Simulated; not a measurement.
Runs of the program on EuFe2As2. The structure is tetragonal, space group I4/mmm (No. 139). The conventional cell has a = 3.906 Å, b = 3.906 Å, c = 12.125 Å, α = 90.00°, β = 90.00°, γ = 90.00°. Eu (site symmetry 4/mmm) is surrounded by 8 As at 3.23 Å and 8 Fe at 3.61 Å. As (site symmetry 4mm) is surrounded by 4 Fe at 2.38 Å. Fe (site symmetry -4m2) is surrounded by 4 As at 2.38 Å.

```tsv
level	spin	gap on the mesh (eV)	pressure (GPa)	moment (μB)	largest force (eV/Å)
PBE	collinear, random start	none	-2.9	7.01	0.53
PBE	off	none	-9.7	-	(a)
PBEsol	collinear, antiferromagnetic start	none	-8.1	7.00	0.83
PBEsol	collinear, ferrimagnetic start	none	-8.1	7.00	0.83
PBE	collinear, ferrimagnetic start	none	-2.9	7.01	0.53
```

Alike in all rows: task single point; potentials or basis built-in PAW; cell as given; k mesh 10 × 10 × 10; cutoff (eV) 420; smearing fermi-dirac 0.05 eV.

Q: Estimate the missing entries.

A: (a) 0.85.

Caveats: without U or exact exchange the f levels are misplaced, which can close gaps and shift moments and volumes; spin-orbit coupling is left out, which moves the levels of the heavy elements (some runs); the PAW data sets come from PBE, with cores solved anew for the run's functional, which leaves a small shift of forces and pressure (some runs); the starting moments weren't kept (some runs).

A k mesh can miss the band edges, and the runs leave out spin-orbit coupling on As, Eu.

A gap of «none» marks a metal or a gap under the smearing width.

Wall times with 5 atoms in the input: PBE single point (3 runs), 35 s to 5.1 min each on 2 threads of Arm Neoverse V2; PBEsol single point (2 runs), 2.2 to 2.3 min each on 2 threads of Arm Neoverse V1. Launch command: `dft run input.yaml --threads 2 --pin off --max-ram 5632MiB --backend cpu --events-out ev --progress --plain --runs-dir out`. Each time covers all that its run computed. The hosts were shared, so the times are rough. The program was a development build.
